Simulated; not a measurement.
# ScAl: two-dimensional strain map

These are results of DFT PBEsol, scalar-relativistic, plane waves, PAW, not measurements. The runs took a 420 eV cutoff, a Γ-centred 14×14×14 mesh and Gaussian smearing (0.15 eV). No spin polarisation. Energies are free energies at this smearing, counted from the undisturbed cell; pressure is positive in compression.

The starting cell (as given, not relaxed at this level; it stands at -1.8 GPa, and it needn't be the usual structure):

```yaml
crystal:
  lattice:
    - [3.37035, 0.00000, 0.00000]
    - [0.00000, 3.37035, 0.00000]
    - [0.00000, 0.00000, 3.37035]
  atoms:
    - { symbol: Sc, position: [0.50000, 0.50000, 0.50000] }
    - { symbol: Al, position: [0.00000, 0.00000, 0.00000] }
```

The cell is strained by p along both x and y and by q along z, fractional coordinates fixed. Points are written (p, q).

Energy above the undisturbed cell in meV/atom (a dash: not computed):

```csv
p \ q,-0.030,-0.015,0.000,0.015,0.030
-0.030,20.9,11.7,5.4,1.8,0.6
-0.015,4.8,0.0,-2.0,-1.5,1.2
0.000,-1.2,-1.9,0.0,4.3,10.7
0.015,2.0,4.9,10.4,18.2,28.0
0.030,13.4,19.6,28.4,39.3,52.2
```

Pressure in GPa:

| p \ q | -0.030 | -0.015 | 0.000 | 0.015 | 0.030 |
| --- | --- | --- | --- | --- | --- |
| -0.030 | 6.4 | 4.8 | 3.4 | 2.0 | 0.8 |
| -0.015 | 3.3 | 1.9 | 0.6 | -0.6 | -1.7 |
| 0.000 | 0.6 | -0.6 | -1.8 | -2.8 | -3.8 |
| 0.015 | -1.7 | -2.8 | -3.8 | -4.8 | -5.6 |
| 0.030 | -3.7 | -4.7 | -5.6 | -6.5 | -7.2 |

Run times: 23 of the runs behind this (PBEsol single point; inputs of 2 atoms) took 2.8 to 8.7 s of wall time each (median 6.5 s), on one thread of Arm Neoverse V1 or Intel Xeon at 2.5 GHz (Skylake/Cascade Lake). Launch command: `dft run input.yaml --threads 1 --pin off --max-ram 2560MiB --backend cpu --events-out ev --progress --plain --runs-dir out`. The hosts were shared, and the program was a development build.
